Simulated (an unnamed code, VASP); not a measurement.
# One calculation of TiPt, two programs

```
CELL_PARAMETERS angstrom
4.60029 0.00000 0.00000
0.00000 2.76817 0.00000
0.00000 0.00000 4.85031
ATOMIC_POSITIONS crystal
Ti 0.25000 0.50000 0.69878
Ti 0.75000 0.50000 0.30122
Pt 0.25000 0.00000 0.18781
Pt 0.75000 0.00000 0.81219
```

The cell comes from a database or a generator and needn't be the stable form of this composition.

Alike in both runs: task single point; functional PBE; k mesh 4 × 6 × 4; occupations gaussian, width 0.1 eV; no spin polarisation.

```csv
,VASP,unnamed code
version,VASP 6.6.1,unnamed code
potentials or method,"VASP PAW PBE potentials, release 64 (Ti_sv, Pt)","scalar-relativistic, plane waves, PAW"
plane-wave cutoff (eV),520,420
valence electrons in the cell,44,60
```

```csv
,VASP,unnamed code,unnamed code less VASP
gap on the k mesh at the Fermi level (eV),none,none,-
pressure (GPa),2.9,3.2,+0.30
largest component of the traceless stress (GPa),1.64,1.61,-0.027
rms of the force components (eV/Å),0.061,0.062,+0.0010
```

Atom by atom the forces differ by 0.002 eV/Å (rms over components). A gap of «none» marks a metal or a gap that the smearing closes. The two sets of potentials don't hold the same shells in valence. The unnamed code warned: «structure_snapped_to_symmetry».

Caveats: the k mesh is coarse (spacing up to 0.38 Å⁻¹), so the values aren't converged. The runs have no spin-orbit coupling, so splittings on Pt are missing.
